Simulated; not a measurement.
**Li8CeO6: which input changes reach the field gradients?**

Cell: a computed structure from the Materials Project (it need not be an observed phase), taken as it stands.

Space group R-3:H (No. 148); a = 5.5673, c = 16.0345 Å, γ = 120.00°.

```csv
site,Wyckoff,site symmetry,x,y,z
Li1,6c,3.,0.0000,0.0000,0.3549
Li2,18f,1,0.9613,0.3152,0.5425
Ce,3a,-3.,0.0000,0.0000,0.0000
O,18f,1,0.6611,0.9792,0.5808
```

One atom of each set is listed; the run and its k-mesh use a cell of 15 atoms with edges of 6.24, 6.24, 6.24 Å.

Reference run. The numbers come from a DFT calculation (PBE, plane waves and PAW, scalar-relativistic, 420 eV cutoff, Γ-centred 5×5×5 k-points, Fermi–Dirac smearing 0.02 eV).

It gives V_zz (10²¹ V/m²) Ce -11.63 (η 0.00), O -1.64 (η 0.32), Li2 -0.12 (η 0.59), among others. Each of these runs changes the input as listed (caps on SCF iterations aside):

A. scf.algorithm: not typed → density_mixing; scf.occupations.width: 0.02 → not typed; scf.occupations.method: fermi_dirac → tetrahedron; scf.lower_state_search: not typed → light
B. hamiltonian.hubbard: not typed → {sites: [{species: Ce, l: f, u_eff: 1.0}], double_counting: amf}

Task: How does each run end, and how far do the gradients move?

Result: 

```tsv
run	Ce V_zz (η)	O V_zz (η)	Li2 V_zz (η)	largest change of a gradient tensor, all atoms	note
A	-11.63 (0.00)	-1.64 (0.32)	-0.12 (0.59)	0.00	converged
B	-11.71 (0.00)	-1.59 (0.32)	-0.12 (0.59)	0.08	converged
```

Run B moves them most, on Ce (V_zz from -11.63 to -11.71); against its own size the tensor moves most on O among sites above 0.3 (by 0.05, V_zz from -1.64 to -1.59).

On the reference run: Without spin–orbit coupling the gradients at and beside Ce can be off by some per cent, at some sites by more. With these PAW files V_zz is typically within 2 to 3 % of all-electron values, but misses above 10 % occur on Li.

Cost: 3 timed runs behind this (inputs of 15 atoms) took 16 to 22 s of wall time each, on one thread of Arm Neoverse V2. Launch command: `dft run input.yaml --threads 1 --pin off --max-ram 2560MiB --backend cpu --events-out ev --progress --plain --runs-dir out`. The hosts were shared with other jobs. The program was a development build.
